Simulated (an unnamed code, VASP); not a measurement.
## TiS in VASP and in the unnamed code

INCAR

```
SYSTEM = TiS
PREC = Accurate
ENCUT = 600
EDIFF = 1E-6
ISMEAR = -1
SIGMA = 0.05
LREAL = .FALSE.
LASPH = .TRUE.
NELM = 80
ALGO = Normal
ISIF = 3
LWAVE = .FALSE.
LCHARG = .FALSE.
GGA = PS
IBRION = 2
NSW = 60
EDIFFG = -0.005
PSTRESS = 0
```

The input KPOINTS:

```
Automatic mesh
0
G
  9 9 8
  0 0 0
```

Contents of POSCAR:

```
TiS
1.0
    3.2671707815      0.0000000000      0.0000000000
   -1.6335853908      2.8294528953      0.0000000000
    0.0000000000      0.0000000000      3.2170621100
Ti S
1 1
Direct
    0.6666666667      0.3333333333      0.0000000000
    0.0000000000      0.0000000000      0.5000000000
```

Contents of input.yaml:

```yaml
crystal:
  lattice:
    - [3.2671707815, 0.0, 0.0]
    - [-1.6335853908, 2.8294528953, 0.0]
    - [0.0, 0.0, 3.21706211]
  atoms:
    - { symbol: Ti, position: [0.6666666667, 0.3333333333, 0.0] }
    - { symbol: S, position: [0.0, 0.0, 0.5] }
hamiltonian:
  xc: pbesol
  pseudopotentials: { kind: paw }
kpoints:
  mp_grid: { grid: [9, 9, 8] }
scf:
  occupations: { method: fermi_dirac, width: 0.05 }
output:
  forces: true
  stress: true
  eigenvalues: true
relax:
  f_tol: 0.01
  max_steps: 40
  cell: { stress_tol: 0.05 }
```

The cell comes from a database or a generator and needn't be the stable form of this composition.

Alike in both runs: task relaxation of cell and atoms; functional PBEsol; k mesh 9 × 9 × 8; occupations fermi-dirac, width 0.05 eV; no spin polarisation.

|  | VASP | unnamed code |
| --- | --- | --- |
| version | VASP 6.6.1 | unnamed code |
| potentials or method | VASP PAW PBE potentials, release 64 (Ti_sv, S) | unnamed-code PAW |
| plane-wave cutoff (eV) | 600 | 420 |
| valence electrons in the cell | 18 | 18 |

VASP gave:

- gap on the k mesh at the Fermi level, each at its own relaxed structure (eV): none
- relaxed volume (Å³/atom): 14.34
- relaxed cell length with the largest relative difference (Å): 3.184
- energy change over the relaxation (meV/atom): -9

**Question.** Estimate the unnamed code's values.

**Answer.** gap on the k mesh at the Fermi level, each at its own relaxed structure (eV): none; relaxed volume (Å³/atom): 14.31; relaxed cell length with the largest relative difference (Å): 3.181; energy change over the relaxation (meV/atom): -10.

A gap of «none» marks a metal or a gap that the smearing closes.

Caveats: the PAW data sets were made with another functional, which shifts forces and pressure a little (VASP); the plane-wave basis is chosen anew once the cell has moved, so the energies of steps on either side of that aren't comparable (unnamed code); the PAW data sets come from PBE, with cores solved anew for the run's functional, which leaves a small shift of forces and pressure (unnamed code).

How long it took:

- unnamed code: 8.4 s of wall time on 2 threads of an Arm Neoverse V1, started by `dft run input.yaml --threads 2 --pin off --max-ram 5632MiB --backend cpu --events-out ev --progress --plain --runs-dir out`.

Each run was timed once on a host shared with other jobs, which can slow it. The unnamed code's time covers its whole relaxation, of 5 steps. The unnamed code was a development build. These times show the scale of the cost.
